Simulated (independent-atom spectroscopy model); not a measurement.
# Sr₂CuTeO₆: microprobe k-ratios

Material: Sr₂CuTeO₆, density 6.15 g/cm³ (from a cell in the Crystallography Open Database). k-ratios are calculated against notional pure-element standards by Monte Carlo with 8000 tracks; absorption is included, secondary fluorescence is not, and H to Be give no line. Absorption of lines under 1 keV comes from tables that are poor there, so their k-ratios are uncertain by tens of per cent; lines near an edge of the matrix are ill-defined too.

Beam 15 keV at normal incidence, take-off angle 52.5°.

```tsv
line	mass share (%)	k-ratio	k / mass fraction	escaping fraction	mean depth (nm)
Sr Lα	37.9	0.310	0.82	0.73	290
Cu Kα	13.7	0.137	1.00	0.98	180
Te Lα	27.6	0.229	0.83	0.91	250
O Kα	20.8	0.110	0.53	0.30	310
```

Run: 0.53 s of CPU time on 1 thread of Intel(R) Xeon(R) Processor @ 2.60GHz (shared host), peak memory 0.87 GiB. The time includes the standards where they had not yet been cached.
